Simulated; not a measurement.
A (001) slab of FePt (P4/mmm (No. 123)), 5 planes, outer planes Pt (top) and Pt (bottom), with 5 atoms (Fe2Pt3) in a surface cell of A = 7.219 Å², as cut from the bulk:

```xyz
5
Lattice="2.6868 0.0000 0.0000 0.0000 2.6868 0.0000 0.0000 0.0000 22.4346" Properties=species:S:1:pos:R:3 pbc="T T T"
Pt    0.0000    0.0000    7.5000
Fe    1.3434    1.3434    9.3586
Pt    0.0000    0.0000   11.2173
Fe    1.3434    1.3434   13.0759
Pt    0.0000    0.0000   14.9346
```

Theory: DFT PBEsol, scalar-relativistic, plane waves, PAW. Settings: cutoff 420 eV, Γ-centred mesh 13×13×1 on the computed 5-atom cell, Gaussian smearing of 0.10 eV; collinear spin from starting moments 0.41 3.17 0.41 3.17 0.41 μB. The cell repeats along c with a dipole correction in the vacuum.

The relaxed slab holds 2 formula units of FePt and 1 further Pt. Against those formula units in the bulk and the further Pt in its standard state it lies 1.507 eV higher. The formation energy of FePt from the standard states is -0.404 eV a formula unit (uncorrected, no zero-point or thermal terms).

Problem. Over what range can the chemical potential of Pt vary, and what is the surface energy at both ends?

Solution. In contact with the bulk, μ(Pt) + μ(Fe) is fixed. With Δμ counted from the standard states, Δμ(Pt) ≤ 0 keeps elemental Pt from forming, and Δμ(Fe) ≤ 0 requires Δμ(Pt) ≥ ΔH = -0.404 eV. Other compounds of Pt and Fe can narrow this range. Then γ, the mean of both faces, = [1.507 eV − 1.00·Δμ(Pt)]/(2A). At the Pt-rich end (Δμ = 0): 1.507/(2 × 7.219) × 16.02 = 1.67 J/m². At the Pt-poor end: (1.507 + 0.404)/(2 × 7.219) × 16.02 = 2.12 J/m².

Problem. How does its energy depend on growth conditions?

Solution. It carries an excess of Pt, so its energy falls by 1.11 J/m² for each eV that μ(Pt) rises: Pt-rich conditions lower it; whether it appears depends on the other terminations.

Only parallel moments were tried here.

The Pt-terminated surface costs energy over the whole allowed range, from 1.67 J/m² at the Pt-rich end to 2.12 J/m² at the Pt-poor end. The slope itself reflects only the extra Pt plane, not a change in surface bonding, and the modest spread follows from the formation energy of -0.404 eV, which sets the width of the window. The cost comes mainly from broken Fe–Pt bonds: in the ideal cut, each outer Pt atom loses half of its Fe neighbours but keeps its Pt neighbours in the plane. This removes part of the Fe 3d–Pt 5d hybridisation that helps bind the ordered alloy, and relaxation can recover only some of that loss. Because the two faces are equivalent in the starting slab, the mean describes each of them, provided relaxation preserves that equivalence. With only one Pt plane between the two Fe layers, however, the faces may still interact, so these values don't establish the surface energy of a thick film.

Timing: 6 of the runs behind this took 1.6 s to 4.7 min of wall time each (median 33 s), on 1 to 4 threads of AMD EPYC 7R43 (Zen 3) or Arm Neoverse V1 (where recorded). For example: PBEsol cell relaxation (2 atoms), 51 s on 2 threads; PBEsol single point (2 runs, 2 to 5 atoms), 16 s to 1.9 min each on one thread; PBEsol relaxation (5 atoms), 4.7 min on one thread. Launch command of the longest: `dft run input.yaml --threads 1 --pin off --max-ram 2560MiB --backend cpu --events-out ev --progress --plain --runs-dir out`. The times give a sense of scale, and aren't a controlled comparison. Some hosts were shared, so the times are rough. The program was a development build.
